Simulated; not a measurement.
**SnS$_{2}$ (I-42d) at 2 levels of theory**

One geometry, relaxed with PBE; plane waves with PAW potentials, scalar-relativistic. No spin polarisation. Gaps are the least over mesh and band path; pressure is positive in compression.

```
Sn S
1.0
    -3.06400    3.06400    4.93301
     3.06400   -3.06400    4.93301
     3.06400    3.06400   -4.93301
Sn S
2 4
Direct
  0.75000 0.25000 0.50000
  0.00000 0.00000 0.00000
  0.87500 0.89088 0.51588
  0.10912 0.62500 0.98412
  0.37500 0.35912 0.48412
  0.64088 0.12500 0.01588
```

| level | cutoff (eV) | k mesh | gap (eV) | pressure (GPa) |
| --- | --- | --- | --- | --- |
| PBE | 420 | 6×6×6 | 1.89 | 0.0 |

Q: What comes out on the same cell with PBEsol?

A:
| level | cutoff (eV) | k mesh | gap (eV) | pressure (GPa) |
| --- | --- | --- | --- | --- |
| PBEsol | 420 | 6×6×6 | 1.81 | -1.8 |

Another cell of SnS2 relaxed alike, in P-3m1, lies 66 meV/atom lower, so this cell isn't the stable form at this level.

It was relaxed from a Materials Project cell.

Time and hardware: 4 of the runs behind this (inputs of 3 to 6 atoms) took 26 s to 2.2 min of wall time each, on one thread of Intel Xeon at 2.7 GHz. The hosts were shared, so the times are rough. The program was a development build.
